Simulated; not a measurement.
# CdNi3N: energy against volume

Aim, for CdNi3N: follow energy and moments against volume.

Method: DFT PBE, scalar-relativistic, plane waves, PAW.

## (1) Starting point

It takes space group Pm-3m (No. 221, cubic). The conventional cell has a = 3.848 Å, b = 3.848 Å, c = 3.848 Å, α = 90.00°, β = 90.00°, γ = 90.00°. Cd (site symmetry m-3m) has 12 Ni at 2.72 Å as nearest neighbours. Ni (site symmetry 4/mmm) has 2 N at 1.92 Å as nearest neighbours. N (site symmetry m-3m) is surrounded by 6 Ni at 1.92 Å.

As a file:

```
Cd Ni N
1.0
     3.84830    0.00000    0.00000
     0.00000    3.84830    0.00000
     0.00000    0.00000    3.84830
Cd Ni N
1 3 1
Cartesian
  0.0000 0.0000 0.0000
  0.0000 1.9242 1.9242
  1.9242 0.0000 1.9242
  1.9242 1.9242 0.0000
  1.9242 1.9242 1.9242
```

The structure comes from the Crystallography Open Database; it is used as listed.

## (2) The base run, which the others are set against

Contents of input.yaml:

```yaml
crystal:
  lattice:
    - [3.8483, 0.0, 0.0]
    - [0.0, 3.8483, 0.0]
    - [0.0, 0.0, 3.8483]
  atoms:
    - { symbol: Cd, position: [0.0, 0.0, 0.0] }
    - { symbol: Ni, position: [0.0, 0.5, 0.5] }
    - { symbol: Ni, position: [0.5, 0.0, 0.5] }
    - { symbol: Ni, position: [0.5, 0.5, 0.0] }
    - { symbol: "N", position: [0.5, 0.5, 0.5] }
basis:
  ecutwfc: 420
kpoints:
  mp_grid: { grid: [10, 10, 10] }
hamiltonian:
  xc: pbe
scf:
  occupations: { method: gaussian, width: 0.1 }
output:
  forces: true
  stress: true
  eigenvalues: true
  populations: true
```

Its results, from an earlier run: -5231.5821 eV/atom at zero smearing, pressure 1.19 GPa, largest force 0.000 eV/Å, no gap on the mesh, in 7 SCF cycles and 10 s.

## (3) V/V0 = 1.06, start: large parallel starting moments

Contents of input.yaml:

```yaml
crystal:
  lattice:
    - [3.9237760245, 0.0, 0.0]
    - [0.0, 3.9237760245, 0.0]
    - [0.0, 0.0, 3.9237760245]
  atoms:
    - { symbol: Cd, position: [0.0, 0.0, 0.0] }
    - { symbol: Ni, position: [0.0, 0.5, 0.5], spin: 3.5 }
    - { symbol: Ni, position: [0.5, 0.0, 0.5], spin: 3.5 }
    - { symbol: Ni, position: [0.5, 0.5, 0.0], spin: 3.5 }
    - { symbol: "N", position: [0.5, 0.5, 0.5] }
basis:
  ecutwfc: 420
kpoints:
  mp_grid: { grid: [10, 10, 10] }
hamiltonian:
  xc: pbe
scf:
  occupations: { method: gaussian, width: 0.1 }
  lower_state_search: "off"
output:
  forces: true
  stress: true
  eigenvalues: true
  populations: true
  write_density: true
  write_potential: true
  elf: true
  volumetric_format: npy
magnetization:
  spin_polarized: true
```

Launch:

```sh
dft run input.yaml --threads 1 --pin off --max-ram 2560MiB --backend cpu --events-out ev --progress --plain --runs-dir out
```

Standard output, cut to the lines that bear on the results:

```text
Warning: RAYON_NUM_THREADS=1 ignored (pool sized by the plan → 1); use --threads N
[...]
Pseudopotentials: kind: paw
Pseudopotential: Cd, paw, valence charge 20, recommended cutoff 420 eV (normal), Cd.paw
Pseudopotential: Ni, paw, valence charge 18, recommended cutoff 420 eV (normal), Ni.paw
Pseudopotential: N, paw, valence charge 5, recommended cutoff 420 eV (normal), N.paw
Functional definition: PBE
[...]
Crystal: 5 atoms, lattice volume = 60.411 Å³
Basis set: ecut = 420 eV, 1189 PW (Γ), exchange–correlation on 54×54×54 points (8 copies of the dense FFT grid, shifted against one another)
Bands: 54, of which v1, the nominal top of the filled ones, is band 40 counted from 1 (39 counted from 0)
Symmetry: 48 space group operations
Space group: Pm-3m (ITA 221), of the structure as read, at distance tolerance 3.9e-5 Å
Magnetic group: BNS 221.92 (UNI 1594), of the structure as read, at distance tolerance 3.9e-5 Å
k-points: 56 of 1000
[...]
Starting moments: Σ|m| = 10.5 μB on 3 of 5 sites
[...]
SCF iter   1: F=—  HF=-26153.085858 eV  |F-HF|=—  |Δ(HF+E_count)|=         —  Δρ=2.87e-1 (↑2.05e-1 ↓2.87e-1)  dr2=3.91e0  dr2_m=3.28e1  M=2.490 μB ∫|m|=3.105 μB  β_m=0.30  ethr=3.10e-3  ⟨swp⟩=6.1  Hψ=20625  notcnv=0  defer=49
[...]
spin=Collinear: Kerker preconditioning applied to the charge; magnetization (m = ρ↑ − ρ↓) channel mixes plain (no charge-response kernel on spin).
[...]
spin-set hold released at iteration 7 (site moments contracting): the magnetisation degrees of freedom join the quasi-Newton model from the next iteration; the mixer history was flushed
[...]
WARN: the starting moments were not kept: the SCF closed with an absolute magnetisation of 3.0e-6 μB, where they sum to 10.5 μB in size (3 sites). That is at most 0.1 of that sum. Measured as dr2_m measures the in/out step, that magnetisation stands 2.4e-12 eV from none, at or under the [...]
SCF converged after 19 iterations
Magnetization: 0.0000 μB (39.5000 up, 39.5000 down)
Absolute magnetization: 0.0000 μB (∫|ρ↑−ρ↓|, with the PAW one-centre terms)
Spin contamination: 0.0000 ħ² per cell (⟨S²⟩ above its minimum at these occupations)
Per-site moments (μB) at R_I (Å): [(9.336693790855958e-8, 1.1444930618472213), (-3.051709923192536e-7, 0.809278805053125), (-3.0517099197482033e-7, 0.809278805053125), (-3.051709921816925e-7, 0.809278805053125), (9.624564691760834e-7, 0.809278805053125)]
Free energy (F): -26157.834976 eV
[...]
E sigma→0 (E₀):  -26157.826876 eV
Entropy (-TS):   -0.016199 eV (-3.240 meV/atom)
Fermi energy:    16.130269 eV
[...]
--- Forces (eV/Å), atoms counted from 1 ---
  atom   1  Cd    -0.00000000     0.00000000     0.00000000
  atom   2  Ni     0.00000000     0.00000000    -0.00000000
  atom   3  Ni     0.00000000    -0.00000000    -0.00000000
  atom   4  Ni     0.00000000    -0.00000000     0.00000000
  atom   5  N      0.00000000     0.00000000     0.00000000
[...]
--- Stress (GPa, compression-positive) ---
       -8.349210      -0.000000       0.000000
       -0.000000      -8.349210       0.000000
        0.000000       0.000000      -8.349210
  P = ⅓ Tr σ = -8.3492 GPa (-83.492 kbar)
--- Band table (eV; the first three rows and the last of 112) ---
[...]
--- Löwdin populations: 5 sites ---
  site symbol       q [e]    m [muB]
     0     Cd     19.0846     0.0000
     1     Ni     17.6729    -0.0000
     2     Ni     17.6729    -0.0000
     3     Ni     17.6729    -0.0000
     4      N      5.9173     0.0000
  spilling = 0.012397 (of n_electrons = 79.000000)
```

It took 53 s on 1 thread of Arm Neoverse V1, shared host; peak memory 0.51 GiB.

Site by site:

| atom | Löwdin electrons |
| --- | --- |
| Cd1 | 19.08 |
| Ni2 | 17.67 |
| Ni3 | 17.67 |
| Ni4 | 17.67 |
| N5 | 5.92 |

The Löwdin counts miss 0.98 of the 79 electrons, which the atomic orbitals do not span, so they are no charges.

Density in a lattice plane of the grid's cell (edges 3.92 and 3.92 Å, at 0.500 of the third edge), which holds Ni and N.

Ten even steps from '0' (0.10 e/Å³) to '9' (60.84 e/Å³):
```
000000000125652100000000
000000000011211000000000
000000000000000000000000
000000000000000000000000
000000000000000000000000
000000000000000000000000
000000000000000000000000
221000000000000000000012
752100000000000000000125
973100000000000000000137
752100000000000000000125
221000000000000000000012
000000000000000000000000
000000000000000000000000
000000000000000000000000
000000000000000000000000
000000000000000000000000
000000000011211000000000
000000000125652100000000
000000000147974100000000
```
Columns run along the first of these edges and rows up along the second, over one cell in 24 and 20 even steps from the bottom left corner. Atoms in the plane (fractional): Ni at (0.00, 0.50), Ni at (0.50, 0.00), N at (0.50, 0.50).

ELF in the same plane.

Values, 12 rows by 12 columns:
```
0.23 0.23 0.21 0.16 0.25 0.40 0.51 0.40 0.25 0.16 0.21 0.23
0.20 0.21 0.20 0.16 0.16 0.20 0.22 0.20 0.16 0.16 0.20 0.21
0.17 0.16 0.16 0.18 0.20 0.24 0.27 0.24 0.20 0.18 0.16 0.16
0.28 0.25 0.16 0.20 0.54 0.73 0.77 0.73 0.54 0.20 0.16 0.25
0.51 0.40 0.20 0.24 0.73 0.69 0.47 0.69 0.73 0.24 0.20 0.40
0.73 0.51 0.22 0.27 0.77 0.47 0.00 0.47 0.77 0.27 0.22 0.51
0.51 0.40 0.20 0.24 0.73 0.69 0.47 0.69 0.73 0.24 0.20 0.40
0.28 0.25 0.16 0.20 0.54 0.73 0.77 0.73 0.54 0.20 0.16 0.25
0.17 0.16 0.16 0.18 0.20 0.24 0.27 0.24 0.20 0.18 0.16 0.16
0.20 0.21 0.20 0.16 0.16 0.20 0.22 0.20 0.16 0.16 0.20 0.21
0.23 0.23 0.21 0.16 0.25 0.40 0.51 0.40 0.25 0.16 0.21 0.23
0.23 0.23 0.20 0.17 0.28 0.51 0.73 0.51 0.28 0.17 0.20 0.23
```
Columns run along the first of these edges and rows up along the second, over one cell in 12 and 12 even steps from the bottom left corner. Atoms in the plane (fractional): Ni at (0.00, 0.50), Ni at (0.50, 0.00), N at (0.50, 0.50).

Both are smooth fields of the valence electrons: close to the nuclei they are not physical.

Maxima of ELF outside the ion cores: 0.81 in the shell around N, 0.6 Å from N.

Read-out: -5231.5654 eV/atom at zero smearing, pressure -8.35 GPa and no gap on the mesh. The moments have vanished. The log warns that the starting moments were lost.

## (4) V/V0 = 1.12, start: large parallel starting moments

input.yaml: that of step 3 with these lines changed.

```diff
@@ -2,5 +2,5 @@
   lattice:
-    - [3.9237760245, 0.0, 0.0]
-    - [0.0, 3.9237760245, 0.0]
-    - [0.0, 0.0, 3.9237760245]
+    - [3.9964550104, 0.0, 0.0]
+    - [0.0, 3.9964550104, 0.0]
+    - [0.0, 0.0, 3.9964550104]
   atoms:
@@ -25,6 +25,2 @@
   populations: true
-  write_density: true
-  write_potential: true
-  elf: true
-  volumetric_format: npy
 magnetization:
```

Launch:

```sh
dft run input.yaml --threads 1 --pin off --max-ram 2560MiB --backend cpu --events-out ev --progress --plain --runs-dir out
```

Standard output, cut to the lines that bear on the results:

```text
Warning: RAYON_NUM_THREADS=1 ignored (pool sized by the plan → 1); use --threads N
[...]
[... 5 set-up lines as earlier in the session ...]
[...]
Crystal: 5 atoms, lattice volume = 63.830 Å³
Basis set: ecut = 420 eV, 1237 PW (Γ), exchange–correlation on 54×54×54 points (8 copies of the dense FFT grid, shifted against one another)
Bands: 54, of which v1, the nominal top of the filled ones, is band 40 counted from 1 (39 counted from 0)
[... 1 set-up line as earlier in the session ...]
Space group: Pm-3m (ITA 221), of the structure as read, at distance tolerance 4.0e-5 Å
Magnetic group: BNS 221.92 (UNI 1594), of the structure as read, at distance tolerance 4.0e-5 Å
k-points: 56 of 1000
[...]
Starting moments: Σ|m| = 10.5 μB on 3 of 5 sites
[...]
WARN: the starting moments were not kept: the SCF closed with an absolute magnetisation of 5.8e-6 μB, where they sum to 10.5 μB in size (3 sites). That is at most 0.1 of that sum. Measured as dr2_m measures the in/out step, that magnetisation stands 2.0e-11 eV from none, at or under the [...]
Free energy (F): -26157.581005 eV
[...]
E sigma→0 (E₀):  -26157.571996 eV
Entropy (-TS):   -0.018020 eV (-3.604 meV/atom)
Fermi energy:    15.005214 eV
[...]
--- Forces (eV/Å), atoms counted from 1 ---
  atom   1  Cd     0.00000000     0.00000000     0.00000000
  atom   2  Ni     0.00000000    -0.00000000    -0.00000000
  atom   3  Ni     0.00000000    -0.00000000    -0.00000000
  atom   4  Ni     0.00000000    -0.00000000     0.00000000
  atom   5  N      0.00000000     0.00000000     0.00000000
[...]
--- Stress (GPa, compression-positive) ---
      -15.047537       0.000000       0.000000
        0.000000     -15.047537       0.000000
        0.000000       0.000000     -15.047537
  P = ⅓ Tr σ = -15.0475 GPa (-150.475 kbar)
--- Band table (eV; the first three rows and the last of 112) ---
[...]
--- Löwdin populations: 5 sites ---
  site symbol       q [e]    m [muB]
     0     Cd     19.1027     0.0000
     1     Ni     17.6657    -0.0000
     2     Ni     17.6657    -0.0000
     3     Ni     17.6657    -0.0000
     4      N      5.9306    -0.0000
  spilling = 0.012272 (of n_electrons = 79.000000)
```

Run time: 49 s. Hardware: 1 thread of Arm Neoverse V1, shared host; peak memory 0.52 GiB.

Read-out: -5231.5144 eV/atom at zero smearing, pressure -15.05 GPa and no gap on the mesh. The moments have vanished. The log warns that the starting moments were lost.

## (5) V/V0 = 1.2, start: large parallel starting moments

input.yaml: that of step 4 with these lines changed.

```diff
@@ -2,5 +2,5 @@
   lattice:
-    - [3.9964550104, 0.0, 0.0]
-    - [0.0, 3.9964550104, 0.0]
-    - [0.0, 0.0, 3.9964550104]
+    - [4.0894289718, 0.0, 0.0]
+    - [0.0, 4.0894289718, 0.0]
+    - [0.0, 0.0, 4.0894289718]
   atoms:
@@ -25,2 +25,6 @@
   populations: true
+  write_density: true
+  write_potential: true
+  elf: true
+  volumetric_format: npy
 magnetization:
```

Launch:

```sh
dft run input.yaml --threads 1 --pin off --max-ram 2560MiB --backend cpu --events-out ev --progress --plain --runs-dir out
```

Standard output, cut to the lines that bear on the results:

```text
Warning: RAYON_NUM_THREADS=1 ignored (pool sized by the plan → 1); use --threads N
[...]
[... 5 set-up lines as earlier in the session ...]
[...]
Crystal: 5 atoms, lattice volume = 68.389 Å³
Basis set: ecut = 420 eV, 1357 PW (Γ), exchange–correlation on 60×60×60 points (8 copies of the dense FFT grid, shifted against one another)
Bands: 54, of which v1, the nominal top of the filled ones, is band 40 counted from 1 (39 counted from 0)
[... 1 set-up line as earlier in the session ...]
Space group: Pm-3m (ITA 221), of the structure as read, at distance tolerance 4.1e-5 Å
Magnetic group: BNS 221.92 (UNI 1594), of the structure as read, at distance tolerance 4.1e-5 Å
k-points: 56 of 1000
[...]
Starting moments: Σ|m| = 10.5 μB on 3 of 5 sites
[...]
WARN: the starting moments were not kept: the SCF closed with an absolute magnetisation of 1.7e-5 μB, where they sum to 10.5 μB in size (3 sites). That is at most 0.1 of that sum. Measured as dr2_m measures the in/out step, that magnetisation stands 1.7e-10 eV from none, at or under the [...]
Free energy (F): -26157.062448 eV
[...]
E sigma→0 (E₀):  -26157.052346 eV
Entropy (-TS):   -0.020204 eV (-4.041 meV/atom)
Fermi energy:    13.682511 eV
[...]
--- Forces (eV/Å), atoms counted from 1 ---
  atom   1  Cd    -0.00000000     0.00000000     0.00000000
  atom   2  Ni     0.00000000    -0.00000000    -0.00000000
  atom   3  Ni     0.00000000    -0.00000000    -0.00000000
  atom   4  Ni     0.00000000    -0.00000000    -0.00000000
  atom   5  N      0.00000000    -0.00000000     0.00000000
[...]
--- Stress (GPa, compression-positive) ---
      -20.906437      -0.000000      -0.000000
        0.000000     -20.906437       0.000000
        0.000000       0.000000     -20.906437
  P = ⅓ Tr σ = -20.9064 GPa (-209.064 kbar)
--- Band table (eV; the first three rows and the last of 112) ---
[...]
--- Löwdin populations: 5 sites ---
  site symbol       q [e]    m [muB]
     0     Cd     19.1259     0.0000
     1     Ni     17.6583    -0.0000
     2     Ni     17.6583    -0.0000
     3     Ni     17.6583    -0.0000
     4      N      5.9446    -0.0000
  spilling = 0.012082 (of n_electrons = 79.000000)
```

Run time: 57 s. Hardware: 1 thread of Arm Neoverse V1, shared host; peak memory 0.54 GiB.

Site by site:

| atom | Löwdin electrons |
| --- | --- |
| Cd1 | 19.13 |
| Ni2 | 17.66 |
| Ni3 | 17.66 |
| Ni4 | 17.66 |
| N5 | 5.94 |

The Löwdin counts miss 0.95 of the 79 electrons, which the atomic orbitals do not span, so they are no charges.

Density in a lattice plane of the grid's cell (edges 4.09 and 4.09 Å, at 0.500 of the third edge), which holds Ni and N.

Ten even steps from '0' (0.09 e/Å³) to '9' (51.19 e/Å³):
```
000000000135653100000000
000000000012221000000000
000000000000000000000000
000000000000000000000000
000000000000000000000000
000000000000000000000000
000000000000000000000000
221000000000000000000012
752100000000000000000125
973100000000000000000137
752100000000000000000125
221000000000000000000012
000000000000000000000000
000000000000000000000000
000000000000000000000000
000000000000000000000000
000000000000000000000000
000000000012221000000000
000000000135653100000000
000000000148984100000000
```
Columns run along the first of these edges and rows up along the second, over one cell in 24 and 20 even steps from the bottom left corner. Atoms in the plane (fractional): Ni at (0.00, 0.50), Ni at (0.50, 0.00), N at (0.50, 0.50).

ELF in the same plane.

Ten even steps from '0' (0.13) to '9' (0.81):
```
111100001346664310000111
111100001233433210000111
111100000011111000000111
000000000000000000000000
000000001112221110000000
110000023567776532000001
221100136899999863100112
443100158998789985100134
664200269974247996200246
875200269962026996200257
664200269974247996200246
443100158998789985100134
221100136899999863100112
110000023567776532000001
000000001112221110000000
000000000000000000000000
111100000011111000000111
111100001233433210000111
111100001346664310000111
111100001357875310000111
```
Columns run along the first of these edges and rows up along the second, over one cell in 24 and 20 even steps from the bottom left corner. Atoms in the plane (fractional): Ni at (0.00, 0.50), Ni at (0.50, 0.00), N at (0.50, 0.50).

Both are smooth fields of the valence electrons: close to the nuclei they are not physical.

Maxima of ELF outside the ion cores: 0.81 in the shell around N, 0.7 Å from N.

This run gives -5231.4105 eV/atom at zero smearing, pressure -20.91 GPa and no gap on the mesh. The moments have vanished. The log warns that the starting moments were lost.

## (6) V/V0 = 1.3, start: large parallel starting moments

input.yaml: that of step 5 with these lines changed.

```diff
@@ -2,5 +2,5 @@
   lattice:
-    - [4.0894289718, 0.0, 0.0]
-    - [0.0, 4.0894289718, 0.0]
-    - [0.0, 0.0, 4.0894289718]
+    - [4.2000072319, 0.0, 0.0]
+    - [0.0, 4.2000072319, 0.0]
+    - [0.0, 0.0, 4.2000072319]
   atoms:
@@ -25,6 +25,2 @@
   populations: true
-  write_density: true
-  write_potential: true
-  elf: true
-  volumetric_format: npy
 magnetization:
```

Launch:

```sh
dft run input.yaml --threads 1 --pin off --max-ram 2560MiB --backend cpu --events-out ev --progress --plain --runs-dir out
```

Standard output, cut to the lines that bear on the results:

```text
Warning: RAYON_NUM_THREADS=1 ignored (pool sized by the plan → 1); use --threads N
[...]
[... 5 set-up lines as earlier in the session ...]
[...]
Crystal: 5 atoms, lattice volume = 74.088 Å³
Basis set: ecut = 420 eV, 1419 PW (Γ), exchange–correlation on 60×60×60 points (8 copies of the dense FFT grid, shifted against one another)
Bands: 54, of which v1, the nominal top of the filled ones, is band 40 counted from 1 (39 counted from 0)
[... 1 set-up line as earlier in the session ...]
Space group: Pm-3m (ITA 221), of the structure as read, at distance tolerance 4.2e-5 Å
Magnetic group: BNS 221.92 (UNI 1594), of the structure as read, at distance tolerance 4.2e-5 Å
k-points: 56 of 1000
[...]
Starting moments: Σ|m| = 10.5 μB on 3 of 5 sites
[...]
WARN: the starting moments were not kept: the SCF closed with an absolute magnetisation of 2.4e-5 μB, where they sum to 10.5 μB in size (3 sites). That is at most 0.1 of that sum. Measured as dr2_m measures the in/out step, that magnetisation stands 3.4e-10 eV from none, at or under the [...]
Free energy (F): -26156.237852 eV
[...]
E sigma→0 (E₀):  -26156.226318 eV
Entropy (-TS):   -0.023069 eV (-4.614 meV/atom)
Fermi energy:    12.260621 eV
[...]
--- Forces (eV/Å), atoms counted from 1 ---
  atom   1  Cd    -0.00000000    -0.00000000     0.00000000
  atom   2  Ni     0.00000000     0.00000000     0.00000000
  atom   3  Ni     0.00000000    -0.00000000     0.00000000
  atom   4  Ni     0.00000000    -0.00000000    -0.00000000
  atom   5  N      0.00000000     0.00000000     0.00000000
[...]
--- Stress (GPa, compression-positive) ---
      -24.980212       0.000000       0.000000
       -0.000000     -24.980212       0.000000
        0.000000       0.000000     -24.980212
  P = ⅓ Tr σ = -24.9802 GPa (-249.802 kbar)
--- Band table (eV; the first three rows and the last of 112) ---
[...]
--- Löwdin populations: 5 sites ---
  site symbol       q [e]    m [muB]
     0     Cd     19.1538     0.0000
     1     Ni     17.6518    -0.0000
     2     Ni     17.6518    -0.0000
     3     Ni     17.6518    -0.0000
     4      N      5.9569    -0.0000
  spilling = 0.011823 (of n_electrons = 79.000000)
```

It took 58 s on 1 thread of Arm Neoverse V1, shared host; peak memory 0.56 GiB.

Result: -5231.2453 eV/atom at zero smearing, pressure -24.98 GPa and no gap on the mesh. The moments have vanished. The log warns that the starting moments were lost.

## (7) What the volume changes

The cell is scaled evenly at fixed fractional positions; V0 is the volume of the base cell. Start: large parallel starting moments.

| V/V0 | energy above the lowest (meV/atom) | pressure (GPa) |
| --- | --- | --- |
| 1.06 | 0.00 | -8.3 |
| 1.12 | 51.0 | -15.0 |
| 1.20 | 155 | -20.9 |
| 1.30 | 320 | -25.0 |

## (8) Results

| quantity | value |
| --- | --- |
| lowest point, start “large parallel starting moments” | V/V0 = 1.06 |

**Reading.** For the start “large parallel starting moments” the lowest point lies at V/V0 = 1.06, the smallest volume tried; all points are expanded cells, and the minimum lies below them. From this start no run keeps a moment; that shows where this start leads, and other orders were not tried at these volumes.
